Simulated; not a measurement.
# MnIr (P4/mmm) in the unnamed code: notebook

Runs on MnIr. Level: HSE06. Tasks: single point, equation of state.

Program: the unnamed code. These are calculated values, not measurements. Logs are shortened: lines on timing, memory, paths and dates and some standing lists are left out, and cuts for length are marked.

## Step 1: Starting point

Symmetry: P4/mmm, No. 123, tetragonal system. The conventional cell has a = 2.726 Å, b = 2.726 Å, c = 3.643 Å, α = 90.00°, β = 90.00°, γ = 90.00°. Ir (site symmetry 4/mmm) has 8 Mn at 2.65 Å and 4 Ir at 2.73 Å as nearest neighbours. Mn (site symmetry 4/mmm) has 8 Ir at 2.65 Å and 4 Mn at 2.73 Å as nearest neighbours.

## Step 2: Single point, HSE06, collinear spin, ferromagnetic start, 12.72 Å³/atom (volume scaled by 0.94)

input reads:

```
crystal:
  lattice:
    - [2.6702504838, 0.0, 0.0]
    - [0.0, 2.6702504838, 0.0]
    - [0.0, 0.0, 3.5686321941]
  atoms:
    - { symbol: Ir, position: [0.0, 0.0, 0.0], spin: 0.6 }
    - { symbol: Mn, position: [0.5, 0.5, 0.5], spin: 4.0 }
hamiltonian:
  xc: hse06
  pseudopotentials: { kind: paw }
magnetization:
  spin_polarized: true
kpoints:
  mp_grid: { grid: [6, 6, 4] }
scf:
  occupations: { method: fermi_dirac, width: 0.05 }
output:
  forces: true
  stress: true
  eigenvalues: true
```

Potentials or basis: unnamed-code PAW.

Standard output:

```text
[... 2 lines left out ...]
GPUs: using 1 of 1 available (devices: 1).
Engine: dft, x86_64-unknown-linux-gnu
Pseudopotentials: kind: paw
Pseudopotential: Ir, paw, valence charge 17, recommended cutoff 420 eV (normal), Ir.paw
Pseudopotential: Mn, paw, valence charge 15, recommended cutoff 420 eV (normal), Mn.paw
Functional definition: HSE06
  parameter a = 0.25
  parameter omega = 0.11/bohr
  exchange = pbe_x - a*pbe_x_sr(omega) + a*exact_x_sr(omega)
  correlation = pbe_c
device memory: the entry about to start is reckoned to put 0.9 GiB on a device that reports 56.1 GiB free (of which the cap on the GPU budget leaves the run 18.0 GiB)
GPU FFT provider: cuFFT
GPU libraries: cuBLAS 13.8.2, cuFFT 12.4.0, cuSOLVER 12.3.4
Crystal: 2 atoms, lattice volume = 25.445 Å³
Basis set: ecut = 420 eV, 503 PW (Γ), exchange–correlation on 36×36×48 points (8 copies of the dense FFT grid, shifted against one another)
Bands: 23, of which v1, the nominal top of the filled ones, is band 16 counted from 1 (15 counted from 0)
Symmetry: 16 space group operations
Space group: P4/mmm (ITA 123), of the structure as read, at distance tolerance 2.9e-5 Å
Magnetic group: BNS 123.339 (UNI 999), of the structure as read, at distance tolerance 2.9e-5 Å
k-points: 30 of 144
Non-local potential: Ir, projectors of the file, l = 0: 3, l = 1: 2, l = 2: 2, l = 3: 1
Non-local potential: Mn, projectors of the file, l = 0: 3, l = 1: 2, l = 2: 3, l = 3: 1
PAW form: soft (Blöchl's): semilocal exchange-correlation on the pseudo side does not see the compensation charge
PAW frozen core: Ir, regenerated for the run's functional, and the local potential with it (the file was generated under x = pbe(κ = 0.804, μ = 0.2195149727645171), c = pbe(β = 0.06672455060314922))
PAW frozen core: Mn, regenerated for the run's functional, and the local potential with it (the file was generated under x = pbe(κ = 0.804, μ = 0.2195149727645171), c = pbe(β = 0.06672455060314922))
PAW one-centre angular grid: Ir, 590 points (default); XC on 64 Gauss nodes
PAW one-centre angular grid: Mn, 590 points (default); XC on 64 Gauss nodes
Initial density: superposition of atomic densities (chi_scale 0.1, normalization cell)
Starting moments: Σ|m| = 4.6 μB on 2 of 2 sites
Initial wavefunctions: pseudopotential atomic-orbital guess
GPU buffer pool allocated for 7776 grid points (all kernels)
GPU transforms: local potential and band sums: pruned to the plane-wave sphere, on 18×18×24
Functional: x = pbe(κ = 0.804, μ = 0.2195149727645171), c = pbe(β = 0.06672455060314922), warm-up for x = pbe(κ = 0.804, μ = 0.2195149727645171) + 0.25 (exact − pbe) at short range (hse, ω = 0.20786987370883472 Å⁻¹), c = pbe(β = 0.06672455060314922); HSE06 as pw.x's `hse` composes it (authors' and Libxc's form: `xc: wpbeh`)
iter 1 solved again at ethr=3.62e-3 eV; its pass at ethr=1.00e-1 eV (dr2=1.16e0 eV) is discarded
SCF iter   1: F=—  HF=-15833.955397 eV  |F-HF|=—  |Δ(HF+E_count)|=         —  Δρ=8.50e-2 (↑8.50e-2 ↓7.57e-2)  dr2=1.16e0  dr2_m=1.31e0  M=2.972 μB ∫|m|=3.042 μB  β_m=0.30  ethr=3.62e-3  ⟨swp⟩=2.8  Hψ=6807  notcnv=0
preconditioner: auto → none  [metal: Δε(μ)=0.022 eV  Ē_g=10.057 eV  σ=0.050 eV  W_gap=0.11  n_scr=6 (ndim 8)  ℏωp=29.4 eV  f_vac=0.000  D(μ)=2.96/eV (n_scr^D=36)  sad-step TF]
SCF iter   2: F=—  HF=-15834.066554 eV  |F-HF|=—  |Δ(HF+E_count)|=   1.11e-1  Δρ=7.22e-2 (↑7.22e-2 ↓4.67e-2)  dr2=3.02e-1  dr2_m=7.74e-1  M=2.880 μB ∫|m|=2.997 μB  β_m=0.30  ethr=3.62e-3  ⟨swp⟩=2.0  Hψ=2762  notcnv=0  defer=1
SCF iter   3: F=—  HF=-15834.156417 eV  |F-HF|=—  |Δ(HF+E_count)|=   8.99e-2  Δρ=5.44e-2 (↑3.82e-2 ↓5.44e-2)  dr2=4.08e-1  dr2_m=4.42e-1  M=2.758 μB ∫|m|=2.933 μB  β_m=0.30  ethr=9.42e-4  ⟨swp⟩=3.3  Hψ=3283  notcnv=0  defer=6
iter 4 solved again at ethr=1.14e-5 eV; its pass at ethr=9.42e-4 eV (dr2=3.64e-3 eV) is discarded
SCF iter   4: F=—  HF=-15834.199446 eV  |F-HF|=—  |Δ(HF+E_count)|=   4.30e-2  Δρ=3.32e-2 (↑3.21e-2 ↓3.32e-2)  dr2=3.68e-3  dr2_m=2.46e-1  M=2.754 μB ∫|m|=2.920 μB  β_m=0.30  ethr=1.14e-5  ⟨swp⟩=3.9  Hψ=5894  notcnv=0  defer=6
SCF iter   5: F=—  HF=-15834.244545 eV  |F-HF|=—  |Δ(HF+E_count)|=   4.51e-2  Δρ=2.84e-2 (↑2.84e-2 ↓2.69e-2)  dr2=7.92e-4  dr2_m=1.78e-1  M=2.672 μB ∫|m|=2.863 μB  β_m=0.30  ethr=1.14e-5  ⟨swp⟩=3.3  Hψ=3603  notcnv=0  defer=2
SCF iter   6: F=—  HF=-15834.272000 eV  |F-HF|=—  |Δ(HF+E_count)|=   2.75e-2  Δρ=2.40e-2 (↑2.40e-2 ↓2.36e-2)  dr2=3.25e-4  dr2_m=1.32e-1  M=2.599 μB ∫|m|=2.807 μB  β_m=0.30  ethr=2.48e-6  ⟨swp⟩=3.5  Hψ=3342  notcnv=0
SCF iter   7: F=—  HF=-15834.290075 eV  |F-HF|=—  |Δ(HF+E_count)|=   1.81e-2  Δρ=2.12e-2 (↑2.12e-2 ↓2.08e-2)  dr2=1.56e-4  dr2_m=1.03e-1  M=2.532 μB ∫|m|=2.752 μB  β_m=0.30  ethr=1.02e-6  ⟨swp⟩=3.8  Hψ=3516  notcnv=0
[... 233 lines left out ...]
SCF iter   2: F=—  HF=-15835.081662 eV  |F-HF|=—  |Δ(HF+E_count)|=   7.00e-8  Δρ=5.96e-5 (↑5.96e-5 ↓1.72e-5)  dr2=2.04e-7  dr2_m=3.20e-7  M=3.783 μB ∫|m|=4.280 μB  β_m=0.63  ethr=1.23e-9  ⟨swp⟩=3.2  Hψ=2504  notcnv=0
SCF iter   3: F=—  HF=-15835.081662 eV  |F-HF|=—  |Δ(HF+E_count)|=   3.64e-7  Δρ=3.67e-5 (↑3.67e-5 ↓2.37e-5)  dr2=1.13e-6  dr2_m=3.38e-8  M=3.783 μB ∫|m|=4.280 μB  β_m=0.44  ethr=4.86e-10  ⟨swp⟩=3.8  Hψ=3171  notcnv=0  defer=1  recentre
SCF iter   4: F=—  HF=-15835.081662 eV  |F-HF|=—  |Δ(HF+E_count)|=   1.91e-7  Δρ=7.62e-6 (↑6.51e-6 ↓7.62e-6)  dr2=2.87e-8  dr2_m=1.05e-8  M=3.783 μB ∫|m|=4.280 μB  β_m=0.65  ethr=4.86e-10  ⟨swp⟩=3.3  Hψ=2850  notcnv=0  defer=1
SCF iter   5: F=—  HF=-15835.081662 eV  |F-HF|=—  |Δ(HF+E_count)|=   7.79e-8  Δρ=6.87e-6 (↑6.87e-6 ↓2.89e-6)  dr2=2.50e-8  dr2_m=4.86e-9  M=3.783 μB ∫|m|=4.280 μB  β_m=0.82  ethr=2.00e-11  ⟨swp⟩=4.0  Hψ=3604  notcnv=0  defer=1
SCF iter   6: F=—  HF=-15835.081662 eV  |F-HF|=—  |Δ(HF+E_count)|=   6.73e-8  Δρ=5.72e-6 (↑5.72e-6 ↓3.37e-6)  dr2=1.71e-8  dr2_m=3.69e-9  M=3.783 μB ∫|m|=4.281 μB  β_m=0.91  ethr=1.27e-11  ⟨swp⟩=4.1  Hψ=3533  notcnv=0  defer=1
SCF iter   7: F=—  HF=-15835.081662 eV  |F-HF|=—  |Δ(HF+E_count)|=   1.12e-7  Δρ=1.34e-6 (↑1.34e-6 ↓9.09e-7)  dr2=1.72e-9  dr2_m=6.52e-11  M=3.783 μB ∫|m|=4.281 μB  β_m=0.88  ethr=1.27e-11  ⟨swp⟩=4.7  Hψ=3838  notcnv=0  defer=1
SCF iter   8: F=-15835.081662 eV  HF=-15835.081662 eV  |F-HF|=9.64e-11  |Δ(HF+E_count)|=   2.98e-9  Δρ=5.47e-7 (↑5.47e-7 ↓4.67e-7)  dr2=1.73e-10  dr2_m=3.39e-11  M=3.783 μB ∫|m|=4.281 μB  ethr=3.61e-12  ⟨swp⟩=4.2  Hψ=3279  notcnv=0  defer=2
SCF 8 converged in 8 iterations: F = -15835.081662 eV  dr2 = 1.73e-10
  Residual-converged pass: ⟨swp⟩=2.8  Hψ=2465  notcnv=0  max |occ|·‖R‖ = 5.7e-7 eV (tolerance 5.7e-7 eV)  dr2=1.73e-10  dr2_m=3.34e-11  dr2_onsite=2.07e-11  max |Δocc| = 2.5e-13
hybrid outer 7: dexx = +2.889e-6 eV, tail = 4.43e-8 eV, magnetization grown 1.0144 times (not accepted), Δε = 5.29e-3 eV (about 1.89e-3 eV left of the loop's levels)
GPU FFT provider: cuFFT
GPU libraries: cuBLAS 13.8.2, cuFFT 12.4.0, cuSOLVER 12.3.4
GPU buffer pool allocated for 7776 grid points (all kernels)
GPU transforms: local potential and band sums: pruned to the plane-wave sphere, on 18×18×24
Exchange kernel: α = 0.2500, screened, ω = 0.2079 Å⁻¹, Wigner–Seitz truncation, v(0) = 1030.0621 eV·Å³, q-mesh 6×6×4, nearest image of the exchange supercell L = 14.27 Å, pair-density grid 15×15×18, without the augmentation charges, whose exchange is taken in its separable form by FFT convolution over the k-point mesh (sized by the pseudopotential files, 18×18×24 at the most), smooth part of the exact exchange by density-matrix convolution in up to 1.88 GiB of GPU memory as planned if the GPU has room (build and FFT work areas not counted)
Frozen-core exchange: fock
[... 3 lines left out ...]
SCF 9 converged in 2 iterations: F = -15835.081662 eV  dr2 = 2.70e-10
  Residual-converged pass: ⟨swp⟩=2.8  Hψ=2378  notcnv=0  max |occ|·‖R‖ = 5.7e-7 eV (tolerance 5.7e-7 eV)  dr2=2.70e-10  dr2_m=1.94e-10  dr2_onsite=2.73e-11  max |Δocc| = 2.6e-13
hybrid outer 8: dexx = +4.140e-10 eV, tail = 6.97e-9 eV, Δε = 5.20e-5 eV (about 2.70e-4 eV left of the loop's levels), ΔF = 5.26e-26 eV/Å (tail 1.04e-25)
at 2 of the mixer's solves, all of them in the SCFs whose states led to this one, it left a direction of its history that read negative out of its fit and stepped the other way along it
this state was not tested for a lower state beside it, because the functional holds exact exchange (a hybrid, or Hartree-Fock), whose exchange loop this test does not read (fock_operator); the stability check (scf.self_checks: high) cannot read this state: a pseudopotential is PAW: the check reads norm-conserving sets alone
hybrid SCF converged: 8 outer / 72 inner (+100 warm-up), last move |dexx| = 4.14e-10 eV, tail = 6.97e-9 eV
Magnetization: 3.7826 μB (17.8913 up, 14.1087 down)
Absolute magnetization: 4.2954 μB (∫|ρ↑−ρ↓|, with the PAW one-centre terms)
Spin contamination: 0.3793 ħ² per cell (⟨S²⟩ above its minimum at these occupations)
Per-site moments (μB) at R_I (Å): [(-0.13817492073258666, 1.071619328305685), (3.8380560097701726, 1.071619328305685)]
Free energy (F): -15835.081662 eV
Frozen-core exchange: fock
Harris-Foulkes:  -15835.081662 eV  (|F-HF|=2.36e-11)
Internal energy: -15835.071456 eV  (E = F + TS)
E sigma→0 (E₀):  -15835.076559 eV
Entropy (-TS):   -0.010207 eV (-5.103 meV/atom)
Fermi energy:    22.864428 eV
--- Per-component energies (eV) ---
  E_band       = -323.720194
  E_kinetic    = 931.090725
  E_local      = -2697.984942  (includes V_loc(G=0)·N_el)
  E_nonlocal   = 321.944808
  E_hartree    = 1093.566629
  E_xc         = -305.874735
  E_vxc        = -354.829728  (∫ρ·V_xc dr)
  E_exx        = -123.482238  (= α·E_x^exact, valence–valence)
  E_paw        = -10482.168338  (= ΣΔE_a)
  E_vpaw       = -464.109835  (= ΣTr[D̂ρ^β])
  E_aug_tail   = 0.000036  (compensation charges beyond the density's cutoff)
  E_ewald      = -4569.766190
  E_core_change = -2.397209  (= ΣΔE_core)
  E_smearing   = -0.010207  (= −TS)
  E_closure    = -0.000000  (closes the sum)
  Σ components = -15835.081662   (vs F -15835.081662, Δ=3.64e-12)
--- Forces (eV/Å), atoms counted from 1 ---
  atom   1  Ir     0.00000000     0.00000000     0.00000000
  atom   2  Mn    -0.00000000     0.00000000     0.00000000
  max |Σ_I F_I| component: 1.52e-26 eV/Å
--- Stress (GPa, compression-positive) ---
       41.683021       0.000000       0.000000
        0.000000      41.683021       0.000000
        0.000000       0.000000      17.337183
  P = ⅓ Tr σ = 33.5677 GPa (335.677 kbar)
--- Band table (eV; the first three rows and the last of 60) ---
  k-point 0 ↑: bands = ["-73.3826", "-64.4954", "-31.8791", "-31.7515", "-31.7515", "-28.9771", "-28.6468", "-28.6468", "11.4442", "14.3432", "14.8767", "18.0836", "18.0836", "18.3407", "19.2675", "20.1301", "23.7177", "23.7177", "23.9834", "25.9778", "35.6978", "35.6978", "36.1951"]
  k-point 1 ↑: bands = ["-73.3822", "-64.4958", "-31.8600", "-31.7466", "-31.7466", "-29.0171", "-28.6490", "-28.6490", "12.4334", "14.8133", "15.3027", "17.7322", "18.4558", "18.4558", "19.3750", "19.5986", "22.6226", "22.6226", "23.0954", "23.8468", "37.7572", "37.7572", "38.9743"]
  k-point 2 ↑: bands = ["-73.3817", "-64.4961", "-31.8401", "-31.7420", "-31.7420", "-29.0568", "-28.6519", "-28.6519", "13.9766", "15.3292", "16.3697", "16.4889", "18.8462", "19.0414", "19.0414", "19.4899", "20.4244", "21.4376", "21.4376", "23.7118", "39.5050", "39.7108", "41.3303"]
  k-point 29 ↓: bands = ["-73.3956", "-59.1581", "-29.3176", "-29.3176", "-29.0125", "-26.2123", "-26.2123", "-26.1117", "15.6941", "17.2557", "17.2557", "20.9185", "22.0523", "22.3160", "22.3160", "26.0135", "26.5938", "28.4760", "33.4290", "33.4290", "34.3339", "34.4494", "34.6065"]
```

It took 91 s on 1 × NVIDIA H100 80GB HBM3 with 2 threads of AMD EPYC 7R13 (Zen 3), shared host; peak memory 1.8 GiB.

What came out:

| Item | Value |
| --- | --- |
| Free energy | -15835.0817 eV |
| Pressure | 33.6 GPa |
| Band gap on the k mesh | none (metal or under the smearing width) |
| Net moment | 3.78 μB per cell |
| Absolute moment | 4.30 μB per cell |
| Site moments | Ir -0.14; Mn +3.84 μB |

Caveat: the k mesh is coarse (spacing up to 0.44 Å⁻¹), so the values aren't converged, least of all with exact exchange; the magnetic or orbital state may not be the lowest; the PAW data sets come from PBE, with cores solved anew for the run's functional, which leaves a small shift of forces and pressure; the thresholds are loose for stress.

## Step 3: Single point, HSE06, collinear spin, ferromagnetic start, 12.99 Å³/atom (volume scaled by 0.96)

input: that of step 2 with these lines changed.

```diff
@@ -2,5 +2,5 @@
   lattice:
-    - [2.6702504838, 0.0, 0.0]
-    - [0.0, 2.6702504838, 0.0]
-    - [0.0, 0.0, 3.5686321941]
+    - [2.6890556843, 0.0, 0.0]
+    - [0.0, 2.6890556843, 0.0]
+    - [0.0, 0.0, 3.5937642347]
   atoms:
```

Potentials or basis: unnamed-code PAW.

Wall time 61 s (1 × NVIDIA H100 80GB HBM3 with 2 threads of AMD EPYC 7R13 (Zen 3), shared host); peak memory 1.9 GiB.

Results (log left out):

```yaml
Free_energy: -15835.1831 eV
Pressure: 26.6 GPa
Band_gap_on_the_k_mesh: none (metal or under the smearing width)
Net_moment: 3.81 μB per cell
Absolute_moment: 4.36 μB per cell
Site_moments: Ir -0.16; Mn +3.89 μB
```

Caveat: the k mesh is coarse (spacing up to 0.44 Å⁻¹), so the values aren't converged, least of all with exact exchange; the magnetic or orbital state may not be the lowest; the PAW data sets come from PBE, with cores solved anew for the run's functional, which leaves a small shift of forces and pressure; the thresholds are loose for stress.

## Step 4: Single point, HSE06, collinear spin, ferromagnetic start, 13.26 Å³/atom (volume scaled by 0.98)

input: that of step 3 with these lines changed.

```diff
@@ -2,5 +2,5 @@
   lattice:
-    - [2.6890556843, 0.0, 0.0]
-    - [0.0, 2.6890556843, 0.0]
-    - [0.0, 0.0, 3.5937642347]
+    - [2.7076014819, 0.0, 0.0]
+    - [0.0, 2.7076014819, 0.0]
+    - [0.0, 0.0, 3.6185495989]
   atoms:
```

It took 36 s on 1 × NVIDIA H100 80GB HBM3 with 2 threads of AMD EPYC 7R13 (Zen 3), shared host; peak memory 1.9 GiB.

Results (log left out):

```
Free energy            : -15835.2624 eV
Pressure               : 20.4 GPa
Band gap on the k mesh : none (metal or under the smearing width)
Net moment             : 3.83 μB per cell
Absolute moment        : 4.42 μB per cell
Site moments           : Ir -0.19; Mn +3.93 μB
```

Caveat: the k mesh is coarse (spacing up to 0.43 Å⁻¹), so the values aren't converged, least of all with exact exchange; the magnetic or orbital state may not be the lowest; the PAW data sets come from PBE, with cores solved anew for the run's functional, which leaves a small shift of forces and pressure; the thresholds are loose for stress.

## Step 5: Single point, HSE06, collinear spin, ferromagnetic start, 13.53 Å³/atom

input: that of step 4 with these lines changed.

```diff
@@ -2,5 +2,5 @@
   lattice:
-    - [2.7076014819, 0.0, 0.0]
-    - [0.0, 2.7076014819, 0.0]
-    - [0.0, 0.0, 3.6185495989]
+    - [2.7258966415, 0.0, 0.0]
+    - [0.0, 2.7258966415, 0.0]
+    - [0.0, 0.0, 3.643]
   atoms:
@@ -21 +21,5 @@
   eigenvalues: true
+  write_density: true
+  write_potential: true
+  elf: true
+  volumetric_format: npy
```

Run time: 41 s. Hardware: 1 × NVIDIA H100 80GB HBM3 with 2 threads of AMD EPYC 7R13 (Zen 3), shared host; peak memory 1.9 GiB.

Results (log left out):

```yaml
Free_energy: -15835.3224 eV
Pressure: 15.1 GPa
Band_gap_on_the_k_mesh: none (metal or under the smearing width)
Net_moment: 3.86 μB per cell
Absolute_moment: 4.49 μB per cell
Site_moments: Ir -0.20; Mn +3.98 μB
```

Caveat: the k mesh is coarse (spacing up to 0.43 Å⁻¹), so the values aren't converged, least of all with exact exchange; the magnetic or orbital state may not be the lowest; the PAW data sets come from PBE, with cores solved anew for the run's functional, which leaves a small shift of forces and pressure; the thresholds are loose for stress.

## Step 6: Single point, HSE06, collinear spin, ferromagnetic start, 13.81 Å³/atom (volume scaled by 1.02)

input: that of step 5 with these lines changed.

```diff
@@ -2,5 +2,5 @@
   lattice:
-    - [2.7258966415, 0.0, 0.0]
-    - [0.0, 2.7258966415, 0.0]
-    - [0.0, 0.0, 3.643]
+    - [2.7439494632, 0.0, 0.0]
+    - [0.0, 2.7439494632, 0.0]
+    - [0.0, 0.0, 3.6671265309]
   atoms:
@@ -21,5 +21 @@
   eigenvalues: true
-  write_density: true
-  write_potential: true
-  elf: true
-  volumetric_format: npy
```

Potentials or basis: unnamed-code PAW.

Run time: 34 s. Hardware: 1 × NVIDIA H100 80GB HBM3 with 2 threads of AMD EPYC 7R13 (Zen 3), shared host; peak memory 1.9 GiB.

It converged, with:

```
Free energy            : -15835.3650 eV
Pressure               : 10.2 GPa
Band gap on the k mesh : none (metal or under the smearing width)
Net moment             : 3.89 μB per cell
Absolute moment        : 4.55 μB per cell
Site moments           : Ir -0.22; Mn +4.03 μB
```

Caveat: the k mesh is coarse (spacing up to 0.43 Å⁻¹), so the values aren't converged, least of all with exact exchange; the magnetic or orbital state may not be the lowest; the PAW data sets come from PBE, with cores solved anew for the run's functional, which leaves a small shift of forces and pressure; the thresholds are loose for stress.

## Step 7: Single point, HSE06, collinear spin, ferromagnetic start, 14.08 Å³/atom (volume scaled by 1.04)

input: that of step 6 with these lines changed.

```diff
@@ -2,5 +2,5 @@
   lattice:
-    - [2.7439494632, 0.0, 0.0]
-    - [0.0, 2.7439494632, 0.0]
-    - [0.0, 0.0, 3.6671265309]
+    - [2.7617678162, 0.0, 0.0]
+    - [0.0, 2.7617678162, 0.0]
+    - [0.0, 0.0, 3.6909397081]
   atoms:
```

Run time: 37 s. Hardware: 1 × NVIDIA H100 80GB HBM3 with 2 threads of AMD EPYC 7R13 (Zen 3), shared host; peak memory 1.9 GiB.

The run converged. Its results:

```
Free energy            : -15835.3918 eV
Pressure               : 5.7 GPa
Band gap on the k mesh : none (metal or under the smearing width)
Net moment             : 3.89 μB per cell
Absolute moment        : 4.60 μB per cell
Site moments           : Ir -0.25; Mn +4.07 μB
```

Caveat: the k mesh is coarse (spacing up to 0.43 Å⁻¹), so the values aren't converged, least of all with exact exchange; the magnetic or orbital state may not be the lowest; the PAW data sets come from PBE, with cores solved anew for the run's functional, which leaves a small shift of forces and pressure; the thresholds are loose for stress.

## Step 8: Single point, HSE06, collinear spin, ferromagnetic start, 14.35 Å³/atom (volume scaled by 1.06)

input: that of step 7 with these lines changed.

```diff
@@ -2,5 +2,5 @@
   lattice:
-    - [2.7617678162, 0.0, 0.0]
-    - [0.0, 2.7617678162, 0.0]
-    - [0.0, 0.0, 3.6909397081]
+    - [2.7793591683, 0.0, 0.0]
+    - [0.0, 2.7793591683, 0.0]
+    - [0.0, 0.0, 3.7144495121]
   atoms:
@@ -21 +21,5 @@
   eigenvalues: true
+  write_density: true
+  write_potential: true
+  elf: true
+  volumetric_format: npy
```

It took 44 s on 1 × NVIDIA H100 80GB HBM3 with 2 threads of AMD EPYC 7R13 (Zen 3), shared host; peak memory 1.9 GiB.

The run converged. Its results:

| Item | Value |
| --- | --- |
| Free energy | -15835.4041 eV |
| Pressure | 1.6 GPa |
| Band gap on the k mesh | none (metal or under the smearing width) |
| Net moment | 3.89 μB per cell |
| Absolute moment | 4.66 μB per cell |
| Site moments | Ir -0.28; Mn +4.10 μB |

Caveat: the k mesh is coarse (spacing up to 0.42 Å⁻¹), so the values aren't converged, least of all with exact exchange; the magnetic or orbital state may not be the lowest; the PAW data sets come from PBE, with cores solved anew for the run's functional, which leaves a small shift of forces and pressure; the thresholds are loose for stress.

## Step 9: Equation of state, HSE06, collinear spin, ferromagnetic start

Potentials or basis: unnamed-code PAW.

No new run: the results of the series are fitted here.

What came out:

```
Equilibrium volume                        : 14.47 Å³/atom (rough: see the caveat)
Bulk modulus at fixed shape and positions : 193 GPa (rough)
```

Energy against volume, from the lowest point:
```tsv
volume (Å³/atom)	energy (meV/atom)
12.723	161.21
12.993	110.47
13.264	70.85
13.535	40.84
13.805	19.53
14.076	6.13
14.347	0.00
```

Caveat: the k mesh is coarse (spacing up to 0.43 Å⁻¹), so the values aren't converged, least of all with exact exchange; the magnetic or orbital state may not be the lowest; the minimum lies near or beyond the end of the volumes run; the cell was scaled at fixed shape and fractional positions, which overstates the stiffness of a crystal with free parameters, most of all of layers and chains; the PAW data sets were made with another functional, which shifts forces and pressure a little.
